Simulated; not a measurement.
# Calculated ¹¹B NMR of the central transition for B4C

Cell: a Materials Project structure (computed, not necessarily an observed phase), atoms as given.

Space group R-3m:H (No. 166); a = 5.6335, c = 12.0774 Å, γ = 120.00°.

| site | Wyckoff | site symmetry | x | y | z |
| --- | --- | --- | --- | --- | --- |
| B1 | 18h | .m | 0.6681 | 0.8341 | 0.6405 |
| B7 | 18h | .m | 0.7840 | 0.8920 | 0.8861 |
| C13 | 6c | 3m | 0.0000 | 0.0000 | 0.6099 |
| C15 | 3b | -3m | 0.0000 | 0.0000 | 0.5000 |

One atom of each set is listed; the run and its k-mesh use a cell of 15 atoms with edges of 5.18, 5.18, 5.18 Å.

Computed with an electronic-structure code: DFT, PBE, plane waves and PAW, scalar-relativistic, 420 eV cutoff, Γ-centred 7×7×7 k-points, Fermi–Dirac smearing 0.05 eV.

¹¹B has I = 3/2 and Q = 40.59 mb (Pyykkö 2018); at 16.4 T its Larmor frequency is ν₀ = 224.1 MHz. Only the quadrupole interaction is simulated: positions count from each site's isotropic chemical shift, and J coupling is left out, as are shift anisotropy and dipolar coupling, which fast spinning averages.

Question: Give C_Q, η, the quadrupolar product P_Q = |C_Q|(1 + η²/3)^½, the second-order isotropic shift and the breadth of the pattern (fast magic-angle spinning) for each B site.

Answer: 

| site | first shell | C_Q (MHz) | η | P_Q (MHz) | δ_QIS (ppm) | breadth (kHz) |
| --- | --- | --- | --- | --- | --- | --- |
| B1 | 1 C at 1.66 Å, 5 B at 1.75–1.79 Å | 0.555 | 0.04 | 0.555 | -0.153 | 0.0746 |
| B7 | 6 B at 1.71–1.83 Å | -1.24 | 0.09 | 1.25 | -0.772 | 0.381 |

δ_QIS = −(ν_Q²/30ν₀²)[I(I+1) − 3/4](1 + η²/3) × 10⁶ ppm with ν_Q = 3|C_Q|/[2I(2I−1)]; it falls as 1/B₀² in ppm, and the breadth as 1/B₀ in kHz.

The largest force is 0.3 eV/Å, so the atoms aren't at the calculated equilibrium and relaxing them would move these values.

Hardware: 1 thread of Arm Neoverse V1 (aarch64; 8 cores open to the job, memory cap 2.5 GiB, no GPU), a shared host with a load of 0.5 a core. Wall time 17 s, CPU time 17 s, peak memory 0.45 GiB.
